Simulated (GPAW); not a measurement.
# InGaN2 (P3m1) in GPAW: dielectric tensor with LDA

Aim: the dielectric tensor of InGaN2 with LDA.

Everything below comes from runs of GPAW 26.7.0. Logs are shortened: lines on timing, memory, paths and dates and some standing lists are left out, and cuts for length are marked. The log counts tension as positive stress, the text compression.

### Step 1. Starting point

The structure is trigonal, space group P3m1 (No. 156). Conventional cell: a = 3.399 Å, b = 3.399 Å, c = 5.552 Å, α = 90.00°, β = 90.00°, γ = 120.00°. Around In (site symmetry 3m) lie 4 N at 2.13 to 2.20 Å. Around Ga (site symmetry 3m) lie 4 N at 1.94 to 2.05 Å. N (site symmetry 3m) is surrounded by 3 Ga at 2.05 Å and 1 In at 2.20 Å. Around N (site symmetry 3m) lie 1 Ga at 1.94 Å and 3 In at 2.13 Å.

The cell comes from a database or a generator and needn't be the stable form of this composition.

### Step 2. Dielectric tensor, LDA

Input file run.py:

```python
import numpy as np
from ase import Atoms
from ase.dft.bandgap import bandgap
from ase.io import write
from gpaw import GPAW, PW
from gpaw.response.df import DielectricFunction

atoms = Atoms(['In', 'Ga', 'N', 'N'],
              cell=[[3.3992882054, 0.0, 0.0],
                    [-1.6996441027, 2.9438699407, 0.0],
                    [0.0, 0.0, 5.551613]],
              scaled_positions=[[0.0, 0.0, 0.998402],
                                [0.6666666667, 0.3333333333, 0.495356],
                                [0.0, 0.0, 0.602224],
                                [0.6666666667, 0.3333333333, 0.145617]],
              pbc=True)

calc = GPAW(mode=PW(600),
            xc='LDA',
            kpts={'size': (7, 7, 4), 'gamma': True},
            occupations={'name': 'fermi-dirac', 'width': 0.001},
            nbands=25,
            convergence={'density': 1e-06},
            maxiter=150,
            txt='gpaw.txt')
atoms.calc = calc
energy = atoms.get_potential_energy()
calc.write('gs.gpw')
write('result.traj', atoms)
print(f'Energy: {energy:.6f} eV')
print('Fermi level:', round(calc.get_fermi_level(), 4), 'eV')
print(f'Gap: {bandgap(calc)[0]:.4f} eV, direct: {bandgap(calc, direct=True)[0]:.4f} eV')

for size in [(11, 11, 6), (16, 16, 9)]:
    name = 'x'.join(str(n) for n in size)
    dense = calc.fixed_density(kpts={'size': size, 'gamma': True},
                               nbands=59, convergence={'bands': 53, 'eigenstates': 1e-7},
                               update_fermi_level=True, txt=f'dense-{name}.txt')
    dense.write(f'{name}.gpw', mode='all')
    df = DielectricFunction(f'{name}.gpw', frequencies=np.array([0.0]), hilbert=False, eta=0.001,
                            ecut=80, nbands=53, intraband=False, txt=f'df-{name}.txt')
    for xc in ['RPA', 'Bootstrap', 'ALDA_X']:
        for direction in ['x', 'y', 'z', [0, 1, 1], [1, 0, 1], [1, 1, 0]]:
            e0, e = df.get_macroscopic_dielectric_constant(xc=xc, direction=direction)
            print(f'{name} {xc} {direction}: {e0:.4f} without, {e:.4f} with local fields')
```

Potentials or basis: the program's PAW data sets (release 1.2.1) made for this functional, pw.

Started as:

```console
OMP_NUM_THREADS=1 python run.py
```

gpaw.txt:

```text
__  _  _
 | _ |_)|_||  |
 |__||  | ||/\| - 26.7.0

Input parameters:
  mode=PW(ecut=600.0),
  convergence={'density': 1e-06},
  kpts=MonkhorstPack(size=(7, 7, 4), gamma=True),
  maxiter=150,
  nbands=25,
  occupations=Occupations(name='fermi-dirac', width=0.001),
  xc=XC(name='LDA')

Diagonalizing LCAO Hamiltonian
Converting LCAO to pw mode

       In

       N    Ga

            N

Atoms  # Å, Bohr magnetons
|   | symbol |        x |        y |        z |    initial magnetic moments |
|---|--------|----------|----------|----------|-----------------------------|
| 0 |     In | 0.000000 | 0.000000 | 5.542742 | ( 0.0000,  0.0000,  0.0000) |
| 1 |     Ga | 1.699644 | 0.981290 | 2.750025 | ( 0.0000,  0.0000,  0.0000) |
| 2 |      N | 0.000000 | 0.000000 | 3.343315 | ( 0.0000,  0.0000,  0.0000) |
| 3 |      N | 1.699644 | 0.981290 | 0.808409 | ( 0.0000,  0.0000,  0.0000) |

Unit cell  # Å
| periodic |         x |        y |        z |  lengths |     angles |
|----------|-----------|----------|----------|----------|------------|
|      yes |  3.399288 | 0.000000 | 0.000000 | 3.399288 |  90.000000 |
|      yes | -1.699644 | 2.943870 | 0.000000 | 3.399288 |  90.000000 |
|      yes |  0.000000 | 0.000000 | 5.551613 | 5.551613 | 120.000000 |

Number of symmetries: 6
Symmetry operations  # r_c * U_cc + t_c -> r_c
|   | kind |            matrix            |
|---|------|------------------------------|
| 0 |  σ   |  1, 1, 0,  0,-1, 0,  0, 0, 1 |
| 1 |  E   |  1, 0, 0,  0, 1, 0,  0, 0, 1 |
| 2 |  C3  |  0, 1, 0, -1,-1, 0,  0, 0, 1 |
| 3 |  σ   |  0,-1, 0, -1, 0, 0,  0, 0, 1 |
| 4 |  σ   | -1, 0, 0,  1, 1, 0,  0, 0, 1 |
| 5 |  C3  | -1,-1, 0,  1, 0, 0,  0, 0, 1 |

BZ-sampling:
  Number of BZ points: 196
  Number of IBZ points: 28

  Monkhorst-Pack size: [7, 7, 4]
  Monkhorst-Pack shift: [0.0, 0.0, 0.125]

K-points  # in reciprocal-cell coordinates
|     |                                coordinates |     weight |
|-----|--------------------------------------------|------------|
|   0 | (  0.00000000,   0.00000000,   0.00000000) | 0.00510204 |
|   1 | (  0.00000000,   0.00000000,   0.25000000) | 0.01020408 |
|   2 | (  0.00000000,   0.00000000,   0.50000000) | 0.00510204 |
|   3 | (  0.14285714,   0.00000000,  -0.25000000) | 0.03061224 |
|   4 | (  0.14285714,   0.00000000,   0.00000000) | 0.03061224 |
|   5 | (  0.14285714,   0.00000000,   0.25000000) | 0.03061224 |
|   6 | (  0.14285714,   0.00000000,   0.50000000) | 0.03061224 |
|   7 | (  0.28571429,  -0.14285714,   0.00000000) | 0.03061224 |
|   8 | (  0.28571429,  -0.14285714,   0.25000000) | 0.06122449 |
|   9 | (  0.28571429,  -0.14285714,   0.50000000) | 0.03061224 |
| ... |                                            |            |
|  27 | (  0.42857143,   0.42857143,   0.50000000) | 0.03061224 |

Plane wave coefficients: 1870
Cutoff: 600.0 eV

Spin-components: 1 (collinear spins)
Bands:           25
Projectors:      21
Spin-degeneracy: 2
Datatype:        complex128

Parallelization:
  kpt:    1
  domain: 1
  band:   1

Density:
  Valence electrons: 26.0
  Components: 1
  Grid points: [20 20 32]
  Charge: 0.0  # |e|

Potential:
  Grid points: [20 20 32]

species:
  In:
    name:    Indium
    Z:       49.0
    valence: 13
    core:    36
    charge:  0.0  # [|e|]
    compensation charges:
      type: gauss
      rc: 0.36  # [Å]
      lmax: 2
    cutoffs:
      filter: 2.09  # [Å]
      core: 2.48  # [Å]
    projectors
    | kind |    occ | energy [eV] | rcut [Å] |
    |------|--------|-------------|----------|
    |   5s |  2.000 |      -8.474 |    1.185 |
    |   5p |  1.000 |      -2.700 |    1.244 |
    |   4d | 10.000 |     -18.723 |    1.148 |
    |    s |        |      18.738 |    1.185 |
    |    p |        |      24.512 |    1.244 |
    |    d |        |       8.489 |    1.148 |

    Using partial waves for In as LCAO basis

  Ga:
    name:    Gallium
    Z:       31.0
    valence: 3
    core:    28
    charge:  0.0  # [|e|]
    compensation charges:
      type: gauss
      rc: 0.37  # [Å]
      lmax: 2
    cutoffs:
      filter: 2.06  # [Å]
      core: 4.17  # [Å]
    projectors
    | kind |    occ | energy [eV] | rcut [Å] |
    |------|--------|-------------|----------|
    |   4s |  2.000 |      -9.167 |    1.164 |
    |   4p |  1.000 |      -2.734 |    1.164 |
    |    s |        |      18.045 |    1.164 |
    |    p |        |      24.478 |    1.164 |
    |    d |        |       0.000 |    1.164 |

    Using partial waves for Ga as LCAO basis

  N:
    name:    Nitrogen
    Z:       7.0
    valence: 5
    core:    2
    charge:  0.0  # [|e|]
    compensation charges:
      type: gauss
      rc: 0.18  # [Å]
      lmax: 2
    cutoffs:
      filter: 1.11  # [Å]
      core: 0.96  # [Å]
    projectors
    | kind |    occ | energy [eV] | rcut [Å] |
    |------|--------|-------------|----------|
    |   2s |  2.000 |     -18.420 |    0.603 |
    |   2p |  3.000 |      -7.237 |    0.529 |
    |    s |        |       8.791 |    0.603 |
    |    p |        |      19.974 |    0.529 |
    |    d |        |       0.000 |    0.577 |

    Using partial waves for N as LCAO basis

Reference energy: -215584.095412  # eV

eigensolver:
  PPCG
  Converge bands: occupied
  niter=2

density mixing:
  MSR1-Mixer
  Pratt-step length: 0.05
  Maximum mixing coefficient: 0.75
  Old densities: 10
  SVD Regularization: 0.005
  Good broyden scale: 1.0
  Trust region scale: 1.0
  Backstep threshold: 4.0
  History deletion threshold: 6.0
  Fourier metric: weight=20.0, sigma=0.015

occupation numbers:
  Fermi-Dirac:
    width: 0.0010  # eV

poisson solver:
  ecut: 4800.0  # eV

xc functional:
  name: None

convergence criteria:
- Maximum integral of absolute [dens]ity change: 1e-06 electrons / valence electron
- Maximum [total energy] change in last 3 cyles: 0.0005 eV / valence electron
- Maximum integral of absolute [eigenst]ate change: 4e-08 eV^2 / valence electron
maximum number of iterations: 150

SCF iterations
|iter     | |      energy | eigst |  dens |
|---------|-|-------------|-------|-------|
|iter:   1| |  -29.540510 | -0.31 |       |
|iter:   2| |  -28.499661 | -1.83 | -0.77 |
|iter:   3| |  -25.967362 | -0.75 | -0.83 |
|iter:   4| |  -25.931441 | -3.01 | -1.45 |
|iter:   5| |  -25.918900 | -3.46 | -1.71 |
|iter:   6| |  -25.917621 | -3.97 | -2.49 |
|iter:   7| |  -25.917555c| -5.35 | -2.98 |
|iter:   8| |  -25.917563c| -6.11 | -3.24 |
|iter:   9| |  -25.917564c| -7.33 | -3.91 |
|iter:  10| |  -25.917564c| -7.99c| -4.89 |
|iter:  11| |  -25.917564c| -8.76c| -5.60 |
|iter:  12| |  -25.917564c| -9.10c| -6.15c|

Converged in 12 steps
Energy contributions relative to reference atoms: (reference = -215584.095412)

Energy contributions:
  Kinetic:          41.817193
  Coulomb:         -37.411697
  Zero:              0.030098
  External:          0.000000
  Xc:              -30.353159
  Entropy:          -0.000000
  Spinorbit:         0.000000
  ----------------------------
  Free energy:     -25.917564
  Extrapolated:    -25.917564

dipole moment: (-8.019392, -18.307100, 17.909302)  # |e|*Ang

Fermi level: 5.960
Eigenvalues  # (at kpt = [0.000, 0.000, 0.000])
| band index |      eig [eV] | occ [0-2] |
|------------|---------------|-----------|
|          0 |        -9.084 |     2.000 |
|        ... |               |           |
|          5 |        -6.933 |     2.000 |
|          6 |        -5.966 |     2.000 |
|          7 |        -0.567 |     2.000 |
|          8 |         4.692 |     2.000 |
|          9 |         4.692 |     2.000 |
|         10 |         5.578 |     2.000 |
[... 8 lines left out ...]
|         19 |        16.726 |     0.000 |
|         20 |        16.726 |     0.000 |
|        ... |               |           |
|         24 |        20.950 |     0.000 |

Gap: 0.209 eV
Transition (v -> c):
  (s=0, k=0, n=12, [0.00, 0.00, 0.00]) -> (s=0, k=0, n=13, [0.00, 0.00, 0.00])
No difference between direct/indirect transitions
# Writing to gs.gpw (mode='')
```

It took 6 min on 1 thread of Intel Xeon 6975P-C (Granite Rapids), shared host; peak memory 1.7 GiB.

What came out:

| Item | Value |
| --- | --- |
| Free energy | -25.9176 eV |
| Band gap on the k mesh | 0.21 eV, direct |
| Electronic dielectric tensor (diagonal) | 23.34, 23.34, 9.26 |

Electronic dielectric tensor:
```
23.34  0.00  0.00
 0.00 23.34  0.00
 0.00  0.00  9.26
```

Caveat: the dielectric constant isn't converged in the k mesh; the gap is small at this level, which inflates the dielectric constant; the long-wavelength limit can be off by a per cent or two; spin-orbit coupling is left out, which moves the levels of the heavy elements; an odd mesh through Γ misses points on the zone boundary, where band edges often lie. Expect the measured gap to be larger: semilocal functionals such as LDA lack the derivative discontinuity.
